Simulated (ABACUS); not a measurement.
# AlAs: equation of state with PBE

The system is AlAs.

```
As Al
1.0
     0.00000    2.83040    2.83040
     2.83040    0.00000    2.83040
     2.83040    2.83040    0.00000
As Al
1 1
Cartesian
  4.2456 4.2456 4.2456
  0.0000 0.0000 0.0000
```

```
Program                                       : ABACUS 3.10.1
Task                                          : equation of state
Functional                                    : PBE
Potentials or basis                           : PseudoDojo NC SR 0.4.1 PBE standard
Cutoff                                        : 1361 eV
Density cutoff                                : 5442 eV
Basis                                         : DZP LCAO (the cutoffs set its grid)
k mesh                                        : 8 × 8 × 8
Occupations                                   : fermi-dirac, width 0.05 eV
Spin                                          : no spin polarisation
Orbital files                                 : As As_confined-atom_7au_2s2p2d.orb, Al Al_confined-atom_8au_2s2p1d.orb
Radial cutoff of the potentials (pseudo_rcut) : 10 bohr
SCF threshold on the density                  : 1e-07
Max SCF steps                                 : 100
Eigensolver                                   : genelpa
Mixing                                        : broyden
Mixing share                                  : 0.7
Symmetry key                                  : 1
Bands                                         : 13
```

- Equilibrium volume: 23.77 Å³/atom
- Bulk modulus: 68 GPa
- Pressure derivative of the bulk modulus: 4.1

Energy against volume, from the lowest point:
```
volume (Å³/atom)  energy (meV/atom)
          21.314              64.67
          21.768              41.37
          22.221              23.67
          22.675              11.30
          23.128               3.48
          23.582               0.00
          24.035               0.29
```

All runs of the series together: 30 s on 4 threads of Intel(R) Xeon(R) CPU @ 2.80GHz (Skylake/Cascade Lake) (shared host).

Caveat: the atomic orbitals were generated for these runs and aren't a published set; the basis of atomic orbitals isn't converged, which shifts pressures, moduli and gaps. Zero-point motion and thermal expansion aren't in these numbers.
